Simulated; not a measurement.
# LuNi3: a single-point run

The task is a single-point run on LuNi3. The structure is shown as the input types it.

Computed with an electronic-structure code (DFT, PBE, PAW with the program's default frozen-core files, scalar-relativistic, unless a step's input says otherwise).

**1. The system as given**

The structure is cubic, space group Pm-3m (No. 221). The conventional cell has a = 3.790 Å, b = 3.790 Å, c = 3.790 Å, α = 90.00°, β = 90.00°, γ = 90.00°. Around Lu (site symmetry m-3m) lie 12 Ni at 2.68 Å. Around Ni (site symmetry 4/mmm) lie 4 Lu at 2.68 Å and 8 Ni at 2.68 Å.

Structure file:

```
Lu Ni
1.0
     3.79014    0.00000    0.00000
     0.00000    3.79014    0.00000
     0.00000    0.00000    3.79014
Lu Ni
1 3
Direct
  0.00000 0.00000 0.00000
  0.00000 0.50000 0.50000
  0.50000 0.00000 0.50000
  0.50000 0.50000 0.00000
```

**2. The run**

Input file input.yaml:

```yaml
crystal:
  lattice:
    - [3.790145, 0.0, 0.0]
    - [0.0, 3.790145, 0.0]
    - [0.0, 0.0, 3.790145]
  atoms:
    - { symbol: Lu, position: [0.0, 0.0, 0.0] }
    - { symbol: Ni, position: [0.0, 0.5, 0.5], spin: 1.5 }
    - { symbol: Ni, position: [0.5, 0.0, 0.5], spin: 1.5 }
    - { symbol: Ni, position: [0.5, 0.5, 0.0], spin: 1.5 }
magnetization:
  spin_polarized: true
kpoints:
  mp_grid: { grid: [9, 9, 9] }
scf:
  occupations: { method: fermi_dirac, width: 0.05 }
  max_iter: 75
hamiltonian:
  xc: pbe
  pseudopotentials: { kind: paw }
output:
  forces: true
  stress: true
  eigenvalues: true
  populations: true
basis:
  ecutrho_ratio: 2
```

The run is started by

```
dft run input.yaml --threads 2 --pin off --max-ram 6144MiB --backend cpu --events-out ev --progress --plain --runs-dir out
```

Q: Will this input give a usable result? If not, why, and what should change?

The run converged and reported no error, with warnings (cutoff below recommended). Its log warns: «basis.ecutrho_ratio = 2 (ecutrho = 840 eV) is below the records' recommended 1680 eV»

The suspect setting: basis.ecutrho_ratio is 2. The density cutoff must be at least four times the energy cutoff of the waves.

The test: delete basis.ecutrho_ratio (the default then holds).

Cost: of two timed runs behind this (inputs of 4 atoms), the shorter took 52 s of wall time and the longer 56 s, on 2 threads of Intel Xeon at 2.5 GHz (Skylake/Cascade Lake). The hosts were shared, and the program was a development build.
